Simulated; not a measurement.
**TiSi2: field gradients at two levels of theory**

Cell: an entry of the Crystallography Open Database (COD), ions relaxed with PBE at fixed cell.

```cif
data_TiSi2
_symmetry_space_group_name_H-M 'Fddd:1'
_symmetry_Int_Tables_number 70
_cell_length_a 4.7730
_cell_length_b 8.2360
_cell_length_c 8.5230
_cell_angle_alpha 90.000
_cell_angle_beta 90.000
_cell_angle_gamma 90.000
loop_
_atom_site_label
_atom_site_type_symbol
_atom_site_symmetry_multiplicity
_atom_site_Wyckoff_symbol
_atom_site_fract_x
_atom_site_fract_y
_atom_site_fract_z
Ti Ti 8 b 0.7500 0.7500 0.7500
Si Si 16 f 0.2500 0.0869 0.2500
```

One atom of each set is listed; the run and its k-mesh use a cell of 6 atoms with edges of 5.93, 4.88, 4.76 Å.

First run. The numbers come from a DFT calculation (PBE, plane waves and PAW, scalar-relativistic, 420 eV cutoff, Γ-centred 13×13×13 k-points, Fermi–Dirac smearing 0.05 eV).

| site | V_zz (10²¹ V/m²) | η |
| --- | --- | --- |
| Ti | 1.43 | 0.16 |
| Si | -3.33 | 0.15 |

Second run. The same atoms and settings, except that the functional is r2SCAN and the cutoff is 500 eV.

Task: What does the second run give?

Result: 

```json
{"site": "Ti", "V_zz": "1.44", "η": "0.13", "change of V_zz": "+0.01"}
{"site": "Si", "V_zz": "-3.33", "η": "0.15", "change of V_zz": "0.00"}
```

No V_zz moves by more than 0.01.

With no gap above 0.1 eV, as in a metal, the gradients can converge slowly in k.

Run times: of two timed runs behind this (inputs of 6 atoms), the shorter took 78 s of wall time and the longer 1.8 min, on one thread of Intel Xeon Platinum 8488C (Sapphire Rapids). Launch command: `dft run input.yaml --threads 1 --pin off --max-ram 3072MiB --backend cpu --events-out ev --progress --plain --runs-dir out`. The hosts were shared, and the program was a development build.
